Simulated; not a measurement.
Runs of the program on LaSb. Symmetry: Fm-3m, No. 225, cubic system. The conventional cell has a = 6.490 Å, b = 6.490 Å, c = 6.490 Å, α = 90.00°, β = 90.00°, γ = 90.00°. La (site symmetry m-3m) is surrounded by 6 Sb at 3.25 Å. Sb (site symmetry m-3m) is surrounded by 6 La at 3.25 Å.

```tsv
task	level	cell	k mesh	cutoff (eV)	smearing	basis error allowed	mesh quality	gap on the mesh (eV)	pressure (GPa)
band structure	LDA	as given	7 × 7 × 7	162	fermi-dirac 0.05 eV	0.001 eV/atom	not flagged	-	-2.3
single point	PBE	as given	4 × 4 × 4	137	fermi-dirac 0.02 eV	0.004 eV/atom	coarse	-	1.7
band structure	PBEsol	strain_z = 0	7 × 7 × 7	163	fermi-dirac 0.05 eV	0.001 eV/atom	not flagged	-	-0.9
elastic constants	PBEsol	as given	5 × 5 × 5	175	fermi-dirac 0.05 eV	0.001 eV/atom	coarse	none	-0.9
relaxation of cell and atoms	RPBE	relaxed	7 × 7 × 7	-	fermi-dirac 0.05 eV	0.001 eV/atom	not flagged	-	0.0
elastic constants	LDA	as given	5 × 5 × 5	174	fermi-dirac 0.05 eV	0.001 eV/atom	coarse	none	(a)
```

Alike in all rows: potentials or basis all-electron LAPW, scalar-relativistic; no spin polarisation.

**Question.** Estimate the missing entries.

**Answer.** (a) -2.2.

Caveats: some runs use coarse meshes; the k mesh is thin for a metal, which can move the energy by tens of meV per atom (some runs); spin-orbit coupling is left out, which moves the levels of the heavy elements (some runs); a metal's response needs a denser mesh (some runs); elastic constants of metals need much finer meshes, so these are rough (some runs).

A k mesh can miss the band edges, and the runs leave out spin-orbit coupling on La, Sb.

A gap of «none» marks a metal or a gap under the smearing width.

Wall times with 2 atoms in the input: PBE single point, 3.1 s; PBEsol band structure, 5.1 s; LDA band structure, 12 s; RPBE cell relaxation, 19 s; LDA elastic-constant run, 24 s; PBEsol elastic-constant run, 37 s. They ran on 2 threads of Intel Xeon Platinum 8259CL (Skylake/Cascade Lake) or Intel Xeon Platinum 8488C (Sapphire Rapids). This isn't a like-for-like benchmark. The hosts were shared, so the times are rough. The program was a development build.
